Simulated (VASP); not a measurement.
The system is CaC2.

```xyz
3
Lattice="-1.9182 1.9182 3.2035 1.9182 -1.9182 3.2035 1.9182 1.9182 -3.2035" Properties=species:S:1:pos:R:3 pbc="T T T"
Ca    0.0000    0.0000    6.4071
C     0.0000    0.0000    3.8422
C     0.0000    0.0000    2.5649
```

The cell comes from a database or a generator and needn't be the stable form of this composition.

The cell isn't the ideal one: a relaxed cell with its volume scaled by 1.06.

```yaml
Program: VASP 6.6.1
Task: relaxation of shape and atoms at fixed volume
Functional: LDA
Potentials_or_basis: VASP PAW LDA potentials, release 64 (Ca_sv, C)
Cutoff: 600 eV
k_mesh: 10 × 10 × 10
Occupations: gaussian, width 0.03 eV
Spin: no spin polarisation
```

At the start: pressure -5.7 GPa; volume 15.72 Å³/atom.

Where does the relaxation end?

Over 11 steps the energy falls by 6.7 meV/atom; space group I4/mmm (No. 139, to 0.05 Å).

The path:
| step | energy change (eV) | largest force (eV/Å) | pressure (GPa) |
| --- | --- | --- | --- |
| 1 | 0.0000 | 1.5575 | -5.69 |
| 2 | 1.3312 | 20.0828 | 19.93 |
| 3 | -0.0190 | 0.0359 | -3.63 |
| 4 | -0.0191 | 0.0211 | -3.55 |
| 5 | -0.0191 | 0.0604 | -3.50 |
| 6 | -0.0199 | 0.0187 | -3.44 |
| 7 | -0.0201 | 0.0163 | -3.38 |
| 8 | -0.0201 | 0.0131 | -3.38 |
| 9 | -0.0201 | 0.0115 | -3.39 |
| 10 | -0.0201 | 0.0918 | -3.25 |
| 11 | -0.0201 | 0.0012 | -3.37 |

Final structure:
```xyz
3
Lattice="-1.9268 1.9268 3.1750 1.9268 -1.9268 3.1750 1.9268 1.9268 -3.1750" Properties=species:S:1:pos:R:3 pbc="T T T"
Ca    0.0000    0.0000    0.0000
C     0.0000    0.0000    3.8025
C     0.0000    0.0000    2.5475
```

Timing: the LDA relaxation behind this (3 atoms in its input) took 5.5 min of wall time on one MPI rank of Intel Xeon 6975P-C (Granite Rapids). Launch command: `mpirun -np 1 vasp_std > vasp.out`. The host was shared with other jobs, which can slow a run.
